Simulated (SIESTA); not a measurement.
ZnCdTe in SIESTA: the effect of basis

Crystal: ZnCdTe.

```xyz
6
Lattice="3.6104 -3.6571 0.0000 3.6104 3.6571 0.0000 -3.1147 0.0000 6.1157" Properties=species:S:1:pos:R:3 pbc="T T T"
Te    3.6108   -0.8847    4.7604
Te    5.1682    0.8847    1.7026
Cd    0.7985   -0.5709    3.5427
Cd    2.3559    0.5709    0.4848
Zn    1.0556    1.9558    2.3994
Zn   -0.5018   -1.9558    5.4573
```

The cell comes from a database or a generator and needn't be the stable form of this composition.

Alike in all runs:

| Quantity | Value |
| --- | --- |
| Program | SIESTA 5.4.2 |
| Task | band structure |
| Functional | PBEsol |
| Potentials or basis | PseudoDojo 0.4 standard (PBEsol files) |
| Grid cutoff | 800 Ry |
| Energy shift | 0.003 Ry |
| k mesh | 6 × 6 × 5 |
| Occupations | fermi-dirac, width 0.05 eV |
| Spin | no spin polarisation |

| basis | pressure (GPa) | largest force (eV/Å) |
| --- | --- | --- |
| SZP | -5.3 | 0.18 |
| DZP | -3.5 | 0.13 |
| TZP | ? | ? |
| TZDP | -3.8 | 0.13 |

Q: What does the run with basis TZP give?

A: Pressure -3.5 GPa; largest force 0.11 eV/Å.

Caveats: short orbitals over semicore shells can move pressures by several GPa; the basis of atomic orbitals isn't converged, which shifts pressures, moduli and gaps.

Timing: 4 timed runs behind this (PBEsol band structure; inputs of 6 atoms) took 53 s to 2.7 min of wall time each, on one thread of Arm Neoverse V2. Launch command of the longest: `siesta ZnCdTe.fdf > ZnCdTe.out 2>&1`. The hosts were shared with other jobs.
